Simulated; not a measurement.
# SnH8N2Cl6: gradients and densities at the nuclei

Wanted: quadrupolar parameters for every site of SnH8N2Cl6, with a sense of how robust they are. The cell is a computed entry of the Materials Project. Planned: a single point, then r2SCAN.

Computed with an electronic-structure code (DFT, PBE, plane-wave PAW, default files, scalar-relativistic, as far as a step names no other, unless a step's input says otherwise).

1 further run of the same task is left out (it didn't finish).

### Step 1. The structure to begin with

The structure is cubic, space group Fm-3m (No. 225). The conventional cell has a = 10.137 Å, b = 10.137 Å, c = 10.137 Å, α = 90.00°, β = 90.00°, γ = 90.00°. Sn (site symmetry m-3m) is surrounded by 6 Cl at 2.44 Å. H (site symmetry 3m) is surrounded by 1 N at 1.02 Å. Around N (site symmetry -43m) lie 4 H at 1.02 Å. Around Cl (site symmetry 4mm) lie 1 Sn at 2.44 Å.

As a file:

```
CELL_PARAMETERS angstrom
0.00000 5.06842 5.06842
5.06842 0.00000 5.06842
5.06842 5.06842 0.00000
ATOMIC_POSITIONS crystal
Sn 0.00000 0.00000 0.00000
H 0.80832 0.80832 0.57503
H 0.80832 0.57503 0.80832
H 0.57503 0.80832 0.80832
H 0.80832 0.80832 0.80832
H 0.19168 0.19168 0.42497
H 0.19168 0.42497 0.19168
H 0.42497 0.19168 0.19168
H 0.19168 0.19168 0.19168
N 0.75000 0.75000 0.75000
N 0.25000 0.25000 0.25000
Cl 0.75929 0.75929 0.24071
Cl 0.24071 0.75929 0.24071
Cl 0.75929 0.24071 0.24071
Cl 0.24071 0.24071 0.75929
Cl 0.75929 0.24071 0.75929
Cl 0.24071 0.75929 0.75929
```

### Step 2. Gradients at the starting positions

The input, input.yaml:

```yaml
crystal:
  lattice:
    - [0.0, 5.06841914, 5.06841914]
    - [5.06841914, 0.0, 5.06841914]
    - [5.06841914, 5.06841914, 0.0]
  atoms:
    - { symbol: Sn, position: [0.0, 0.0, 0.0] }
    - { symbol: H, position: [0.8083232167, 0.8083232167, 0.57503035] }
    - { symbol: H, position: [0.8083232167, 0.57503035, 0.8083232167] }
    - { symbol: H, position: [0.57503035, 0.8083232167, 0.8083232167] }
    - { symbol: H, position: [0.8083232167, 0.8083232167, 0.8083232167] }
    - { symbol: H, position: [0.1916767833, 0.1916767833, 0.42496965] }
    - { symbol: H, position: [0.1916767833, 0.42496965, 0.1916767833] }
    - { symbol: H, position: [0.42496965, 0.1916767833, 0.1916767833] }
    - { symbol: H, position: [0.1916767833, 0.1916767833, 0.1916767833] }
    - { symbol: "N", position: [0.75, 0.75, 0.75] }
    - { symbol: "N", position: [0.25, 0.25, 0.25] }
    - { symbol: Cl, position: [0.75929248, 0.75929248, 0.24070752] }
    - { symbol: Cl, position: [0.24070752, 0.75929248, 0.24070752] }
    - { symbol: Cl, position: [0.75929248, 0.24070752, 0.24070752] }
    - { symbol: Cl, position: [0.24070752, 0.24070752, 0.75929248] }
    - { symbol: Cl, position: [0.75929248, 0.24070752, 0.75929248] }
    - { symbol: Cl, position: [0.24070752, 0.75929248, 0.75929248] }
kpoints:
  mp_grid: { grid: [5, 5, 5] }
scf:
  occupations: { method: fermi_dirac, width: 0.02 }
hamiltonian:
  xc: pbe
  pseudopotentials: { kind: paw }
output:
  forces: true
  stress: true
  populations: true
  efg:
    quadrupole_moments_barn: { Sn: -0.132, H: 0.00285783, "N": 0.02044, Cl: -0.08112 }
    contact_densities: true
```

Command:

```bash
$ dft run input.yaml --threads 1 --pin off --max-ram 2560MiB --backend cpu --events-out ev --progress --plain --runs-dir out
```

Output:

```text
Warning: RAYON_NUM_THREADS=1 ignored (pool sized by the plan → 1); use --threads N
Sn: output.efg is read without spin–orbit coupling, which moves field gradients at and beside such atoms by some per cent and up to a factor of two; PAW files take it under magnetization.noncollinear and magnetization.spin_orbit
Engine: dft, aarch64-unknown-linux-gnu
Pseudopotentials: kind: paw
Pseudopotential: Sn, paw, valence charge 14, recommended cutoff 420 eV (normal), Sn.paw
Pseudopotential: H, paw, valence charge 1, recommended cutoff 420 eV (normal), H.paw
Pseudopotential: N, paw, valence charge 5, recommended cutoff 420 eV (normal), N.paw
Pseudopotential: Cl, paw, valence charge 7, recommended cutoff 420 eV (normal), Cl.paw
Functional definition: PBE
  parameter kappa = 0.804
  parameter beta = 0.06672455060314922
  exchange = pbe_x(kappa = kappa, mu = beta*pi^2/3)
  correlation = pbe_c(beta = beta)
Crystal: 17 atoms, lattice volume = 260.404 Å³
Basis set: ecut = 420 eV, 5029 PW (Γ), exchange–correlation on 96×96×96 points (8 copies of the dense FFT grid, shifted against one another)
Bands: 54, of which v1, the nominal top of the filled ones, is band 37 counted from 1 (36 counted from 0)
Symmetry: 48 space group operations
Space group: Fm-3m (ITA 225), of the structure as read, at distance tolerance 6.4e-5 Å
k-points: 10 of 125
Non-local potential: Sn, projectors of the file, l = 0: 2, l = 1: 2, l = 2: 2, l = 3: 2
Non-local potential: H, projectors of the file, l = 0: 2, l = 1: 1
Non-local potential: N, projectors of the file, l = 0: 2, l = 1: 2, l = 2: 1
Non-local potential: Cl, projectors of the file, l = 0: 2, l = 1: 2, l = 2: 2
PAW form: soft (Blöchl's): semilocal exchange-correlation on the pseudo side does not see the compensation charge
PAW one-centre angular grid: Sn, 590 points (default); XC on 64 Gauss nodes
PAW one-centre angular grid: H, 110 points (default); XC on 64 Gauss nodes
PAW one-centre angular grid: N, 110 points (default); XC on 64 Gauss nodes
PAW one-centre angular grid: Cl, 110 points (default); XC on 64 Gauss nodes
Initial density: superposition of atomic densities (neutral atoms: chi_scale 0, normalization atom), corrected by the library's trained network
Initial wavefunctions: pseudopotential atomic-orbital guess
Functional: x = pbe(κ = 0.804, μ = 0.2195149727645171), c = pbe(β = 0.06672455060314922)
SCF iter   1: F=—  HF=-13408.366688 eV  |F-HF|=—  |Δ(HF+E_count)|=         —  Δρ=1.88e-3  dr2=1.29e-2  ethr=1.77e-3  ⟨swp⟩=7.6  Hψ=2780  notcnv=0  defer=22
preconditioner: auto → Resta (q_TF=auto, 2.212 Å⁻¹)  ε∞=2.7  [insulator: Δε(μ)=2.630 eV  Ē_g=13.951 eV  σ=0.020 eV  W_gap=1.00  n_scr=58 (ndim 8)  ℏωp=18.4 eV  f_vac=0.054  D(μ)=0.00/eV (n_scr^D=0)  ε∞_Penn≈2.7]
SCF iter   2: F=—  HF=-13408.363227 eV  |F-HF|=—  |Δ(HF+E_count)|=   3.46e-3  Δρ=8.37e-4  dr2=1.46e-3  ethr=1.74e-5  ⟨swp⟩=2.6  Hψ=1074  notcnv=0  defer=108
SCF iter   3: F=—  HF=-13408.362303 eV  |F-HF|=—  |Δ(HF+E_count)|=   9.25e-4  Δρ=3.88e-4  dr2=3.87e-4  ethr=1.98e-6  ⟨swp⟩=2.1  Hψ=825  notcnv=0  defer=108
SCF iter   4: F=—  HF=-13408.362306 eV  |F-HF|=—  |Δ(HF+E_count)|=   3.93e-6  Δρ=5.93e-5  dr2=1.46e-5  ethr=5.23e-7  ⟨swp⟩=2.0  Hψ=785  notcnv=0  defer=108
SCF iter   5: F=—  HF=-13408.362164 eV  |F-HF|=—  |Δ(HF+E_count)|=   1.43e-4  Δρ=2.58e-5  dr2=1.69e-6  ethr=1.97e-8  ⟨swp⟩=2.0  Hψ=793  notcnv=0  defer=108
SCF iter   6: F=—  HF=-13408.362165 eV  |F-HF|=—  |Δ(HF+E_count)|=   1.25e-6  Δρ=6.78e-6  dr2=2.31e-7  ethr=2.28e-9  ⟨swp⟩=2.0  Hψ=792  notcnv=0  defer=108
SCF iter   7: F=-13408.362165 eV  HF=-13408.362165 eV  |F-HF|=9.53e-9  |Δ(HF+E_count)|=   6.50e-8  Δρ=2.02e-6  dr2=1.00e-8  ethr=1.35e-10  ⟨swp⟩=14.8  Hψ=3019  notcnv=0
SCF 1 converged in 7 iterations: F = -13408.362165 eV  dr2 = 1.00e-8
SCF converged after 7 iterations
Free energy (F): -13408.362165 eV
Harris-Foulkes:  -13408.362165 eV  (|F-HF|=9.53e-9)
Internal energy: -13408.362165 eV  (E = F + TS)
E sigma→0 (E₀):  -13408.362165 eV
Fermi energy:    2.487287 eV
--- Per-component energies (eV) ---
  E_band       = -494.803260
  E_kinetic    = 1528.529962
  E_local      = -4221.706021  (includes V_loc(G=0)·N_el)
  E_nonlocal   = 247.020457
  E_hartree    = 1707.027562
  E_xc         = -1212.228459
  E_vxc        = -1067.433886  (∫ρ·V_xc dr)
  E_paw        = -8361.359337  (= ΣΔE_a)
  E_vpaw       = -395.260539  (= ΣTr[D̂ρ^β])
  E_aug_tail   = -0.009075  (compensation charges beyond the density's cutoff)
  E_ewald      = -3095.637254
  E_smearing   = -0.000000  (= −TS)
  E_closure    = 0.000000  (closes the sum)
  Σ components = -13408.362165   (vs F -13408.362165, Δ=0.00e0)
--- Forces (eV/Å), atoms counted from 1 ---
  atom   1  Sn     0.00000000    -0.00000000    -0.00000000
  atom   2  H     -0.16663605    -0.16663605     0.16663605
  atom   3  H     -0.16663605     0.16663605    -0.16663605
  atom   4  H      0.16663605    -0.16663605    -0.16663605
  atom   5  H      0.16663605     0.16663605     0.16663605
  atom   6  H      0.16663605     0.16663605    -0.16663605
  atom   7  H      0.16663605    -0.16663605     0.16663605
  atom   8  H     -0.16663605     0.16663605     0.16663605
  atom   9  H     -0.16663605    -0.16663605    -0.16663605
  atom  10  N     -0.00000000     0.00000000     0.00000000
  atom  11  N      0.00000000    -0.00000000    -0.00000000
  atom  12  Cl     0.00000000     0.00000000    -0.21132460
  atom  13  Cl     0.00000000     0.21132460     0.00000000
  atom  14  Cl     0.21132460    -0.00000000     0.00000000
  atom  15  Cl     0.00000000    -0.00000000     0.21132460
  atom  16  Cl    -0.00000000    -0.21132460     0.00000000
  atom  17  Cl    -0.21132460     0.00000000    -0.00000000
  max |Σ_I F_I| component: 5.55e-17 eV/Å
--- Stress (GPa, compression-positive) ---
        2.285017      -0.000000      -0.000000
        0.000000       2.285017      -0.000000
        0.000000      -0.000000       2.285017
  P = ⅓ Tr σ = 2.2850 GPa (22.850 kbar)
--- PAW observables at the nuclei: V_zz in 10²¹ V/m², potentials from the cell's mean, atoms counted from 1 ---
  atom   1  Sn V_zz =    -0.000000   η = 0.0000   by run symmetry: forbidden   C_q = +0.0000 MHz
            electrostatic potential = -8163.894810 V   contact ρ = 1236278.887437 e/Å³
  atom   2  H  V_zz =    +3.235016   η = 0.0000   by run symmetry: allowed   C_q = +0.2235 MHz
            electrostatic potential = -34.466254 V   contact ρ = 3.039671 e/Å³
  atom   3  H  V_zz =    +3.235016   η = 0.0000   by run symmetry: allowed   C_q = +0.2235 MHz
            electrostatic potential = -34.466254 V   contact ρ = 3.039671 e/Å³
  atom   4  H  V_zz =    +3.235016   η = 0.0000   by run symmetry: allowed   C_q = +0.2235 MHz
            electrostatic potential = -34.466254 V   contact ρ = 3.039671 e/Å³
  atom   5  H  V_zz =    +3.235016   η = 0.0000   by run symmetry: allowed   C_q = +0.2235 MHz
            electrostatic potential = -34.466254 V   contact ρ = 3.039671 e/Å³
  atom   6  H  V_zz =    +3.235016   η = 0.0000   by run symmetry: allowed   C_q = +0.2235 MHz
            electrostatic potential = -34.466254 V   contact ρ = 3.039671 e/Å³
  atom   7  H  V_zz =    +3.235016   η = 0.0000   by run symmetry: allowed   C_q = +0.2235 MHz
            electrostatic potential = -34.466254 V   contact ρ = 3.039671 e/Å³
  atom   8  H  V_zz =    +3.235016   η = 0.0000   by run symmetry: allowed   C_q = +0.2235 MHz
            electrostatic potential = -34.466254 V   contact ρ = 3.039671 e/Å³
  atom   9  H  V_zz =    +3.235016   η = 0.0000   by run symmetry: allowed   C_q = +0.2235 MHz
            electrostatic potential = -34.466254 V   contact ρ = 3.039671 e/Å³
  atom  10  N  V_zz =    -0.000000   η = 0.0000   by run symmetry: forbidden   C_q = -0.0000 MHz
            electrostatic potential = -506.305591 V   contact ρ = 1410.817869 e/Å³
  atom  11  N  V_zz =    +0.000000   η = 0.0000   by run symmetry: forbidden   C_q = +0.0000 MHz
            electrostatic potential = -506.305591 V   contact ρ = 1410.817869 e/Å³
  atom  12  Cl V_zz =   +16.118007   η = 0.0000   by run symmetry: allowed   C_q = -31.6150 MHz
            electrostatic potential = -1772.435696 V   contact ρ = 24096.445963 e/Å³
  atom  13  Cl V_zz =   +16.118007   η = 0.0000   by run symmetry: allowed   C_q = -31.6150 MHz
            electrostatic potential = -1772.435696 V   contact ρ = 24096.445963 e/Å³
  atom  14  Cl V_zz =   +16.118007   η = 0.0000   by run symmetry: allowed   C_q = -31.6150 MHz
            electrostatic potential = -1772.435696 V   contact ρ = 24096.445963 e/Å³
  atom  15  Cl V_zz =   +16.118007   η = 0.0000   by run symmetry: allowed   C_q = -31.6150 MHz
            electrostatic potential = -1772.435696 V   contact ρ = 24096.445963 e/Å³
  atom  16  Cl V_zz =   +16.118007   η = 0.0000   by run symmetry: allowed   C_q = -31.6150 MHz
            electrostatic potential = -1772.435696 V   contact ρ = 24096.445963 e/Å³
  atom  17  Cl V_zz =   +16.118007   η = 0.0000   by run symmetry: allowed   C_q = -31.6150 MHz
            electrostatic potential = -1772.435696 V   contact ρ = 24096.445963 e/Å³
--- Band table (eV; the first three rows and the last of 10) ---
  k-point 0: bands = ["-19.2775", "-19.2775", "-19.1131", "-19.1131", "-19.1131", "-17.0465", "-17.0258", "-12.8430", "-11.9999", "-11.9999", "-11.9999", "-11.4896", "-11.4896", "-6.4290", "-6.4290", "-6.4290", "-6.3765", "-6.3765", "-6.3765", "-5.0809", "-1.9848", "-1.9848", "-1.9848", "-0.6984", "-0.6984", "-0.6984", "0.4248", "0.4248", "0.4248", "0.5231", "0.5231", "0.6743", "0.6743", "0.6743", "1.1482", "1.1482", "1.1482", "3.7768", "6.3369", "7.2653", "7.6558", "7.6558", "7.6558", "8.8396", "8.8396", "8.8396", "9.0811", "9.0811", "9.9162", "9.9162", "9.9162", "11.8059", "11.8059", "11.8059"]
  k-point 1: bands = ["-19.2775", "-19.2775", "-19.1131", "-19.1131", "-19.1131", "-17.0437", "-17.0271", "-12.8237", "-12.0416", "-11.9849", "-11.9849", "-11.5103", "-11.5103", "-6.4178", "-6.4178", "-6.3979", "-6.3737", "-6.3737", "-6.3563", "-4.9973", "-2.0861", "-1.8827", "-1.8827", "-0.7240", "-0.6385", "-0.6385", "0.3108", "0.3108", "0.3835", "0.3835", "0.3880", "0.4761", "0.6797", "0.6797", "1.0452", "1.0452", "1.0830", "4.0591", "6.6780", "7.4996", "7.6454", "7.9910", "7.9910", "9.0124", "9.0124", "9.0131", "9.3583", "9.3583", "9.6726", "9.9897", "9.9897", "11.4998", "11.7333", "11.7333"]
  k-point 2: bands = ["-19.2776", "-19.2776", "-19.1131", "-19.1131", "-19.1131", "-17.0373", "-17.0309", "-12.7876", "-12.1133", "-11.9576", "-11.9576", "-11.5467", "-11.5467", "-6.3955", "-6.3955", "-6.3730", "-6.3730", "-6.3461", "-6.3238", "-4.8514", "-2.2513", "-1.6789", "-1.6789", "-0.7222", "-0.5034", "-0.5034", "-0.0699", "0.0480", "0.0480", "0.1400", "0.1400", "0.5951", "0.6766", "0.6766", "0.9277", "0.9277", "0.9419", "4.5067", "7.3656", "7.5555", "7.8804", "8.6144", "8.6144", "9.2757", "9.2757", "9.3264", "9.4273", "9.9044", "9.9044", "10.2568", "10.2568", "11.1513", "11.2930", "11.2930"]
  k-point 9: bands = ["-19.2777", "-19.2775", "-19.1131", "-19.1131", "-19.1131", "-17.0351", "-17.0317", "-12.7671", "-12.0584", "-12.0120", "-11.9827", "-11.5995", "-11.5228", "-6.3758", "-6.3672", "-6.3643", "-6.3566", "-6.3401", "-6.3261", "-4.7591", "-1.9946", "-1.8367", "-1.6981", "-0.7956", "-0.5947", "-0.3021", "-0.1670", "-0.0509", "0.1308", "0.1717", "0.2753", "0.4074", "0.5182", "0.5482", "0.5570", "0.8105", "0.9647", "4.7675", "8.0549", "8.2069", "8.3844", "8.6016", "8.8418", "9.0509", "9.1892", "9.6243", "9.8846", "9.9353", "9.9466", "10.2492", "10.6276", "11.0359", "11.1022", "11.2050"]
--- Löwdin populations: 17 sites ---
  site symbol       q [e]
     0     Sn     12.8737
     1      H      0.6381
     2      H      0.6381
     3      H      0.6381
     4      H      0.6381
     5      H      0.6381
     6      H      0.6381
     7      H      0.6381
     8      H      0.6381
     9      N      5.4641
    10      N      5.4641
    11     Cl      7.4162
    12     Cl      7.4162
    13     Cl      7.4162
    14     Cl      7.4162
    15     Cl      7.4162
    16     Cl      7.4162
  spilling = 0.008058 (of n_electrons = 74.000000)
```

Wall time 16 s (1 thread of Arm Neoverse V1, shared host); peak memory 0.57 GiB.

State: gap on the mesh 2.63 eV, largest force 0.289 eV/Å, pressure 2.3 GPa.

The printed gradients, by site:

```tsv
site	atoms	first shell	V_zz (10²¹ V/m²)	η	C_Q (MHz)
Sn	1	6 Cl at 2.44 Å	0.00	–	–
H	2, 3, 4, 5, …	1 N at 1.02 Å	3.24	0.00	0.224 (²H)
N	10, 11	4 H at 1.02 Å	0.00	–	0 (¹⁴N)
Cl	12, 13, 14, 15, …	1 Sn at 2.44 Å	16.12	0.00	-31.6 (³⁵Cl)
```

Conventions: |V_zz| ≥ |V_yy| ≥ |V_xx|, η = (V_xx − V_yy)/V_zz, C_Q = eQV_zz/h. Nuclear quadrupole moments: year-2017 set (Pyykkö). A dash under C_Q marks elements without a common quadrupolar isotope.

Direction of the V_zz axis (Cartesian unit vector):

```
site  atom      x      y     z
   H     2  -0.58  -0.58  0.58
  Cl    12   0.00   0.00  1.00
```

(Continued in part 2 of 2.)
